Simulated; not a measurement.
Theory: DFT PBE, scalar-relativistic, plane waves, PAW. All cells share a 420 eV cutoff and Γ-centred k meshes spaced at most about 0.3 Å⁻¹ (about 0.25 or finer for metals, 2π included). No spin polarisation.

Temperature and zero-point effects are left out.

Question: Which of these relaxed structures of TiCo is the lowest in energy?
A.

```cif
data_structure
_symmetry_space_group_name_H-M 'Fm-3m'
_symmetry_Int_Tables_number 225
_cell_length_a 4.8521
_cell_length_b 4.8521
_cell_length_c 4.8521
_cell_angle_alpha 90.000
_cell_angle_beta 90.000
_cell_angle_gamma 90.000
_cell_volume 114.23
loop_
_atom_site_label
_atom_site_type_symbol
_atom_site_symmetry_multiplicity
_atom_site_Wyckoff_symbol
_atom_site_fract_x
_atom_site_fract_y
_atom_site_fract_z
_atom_site_occupancy
Ti1 Ti 4 a 0.00000 0.00000 0.00000 1
Co1 Co 4 b 0.50000 0.00000 0.00000 1
```

B.

```cif
data_structure
_symmetry_space_group_name_H-M 'Pm-3m'
_symmetry_Int_Tables_number 221
_cell_length_a 2.9719
_cell_length_b 2.9719
_cell_length_c 2.9719
_cell_angle_alpha 90.000
_cell_angle_beta 90.000
_cell_angle_gamma 90.000
_cell_volume 26.25
loop_
_atom_site_label
_atom_site_type_symbol
_atom_site_symmetry_multiplicity
_atom_site_Wyckoff_symbol
_atom_site_fract_x
_atom_site_fract_y
_atom_site_fract_z
_atom_site_occupancy
Ti1 Ti 1 b 0.50000 0.50000 0.50000 1
Co1 Co 1 a 0.00000 0.00000 0.00000 1
```

Answer: B. The other, A, lies 0.46 eV/atom higher. Forms: B caesium chloride type, Pm-3m; A rock salt type, Fm-3m. Counting all near atoms (those within 1.25 times the shortest distance at each site; a plus sign parts nearer from farther groups): B has Ti 8+6, Co 8+6; A has Ti 6, Co 6. Both come from invented guesses. The lowest form computed is the arrangement of B with parallel moments up to 1.0 μB (Pm-3m), 23 meV/atom below it.

A magnetic state wasn't ruled out in cells without spin, among them Pm-3m. Cells relaxed within their symmetry can be saddle points. Some candidate types were left out of the draw beforehand, so a known form may be missing.
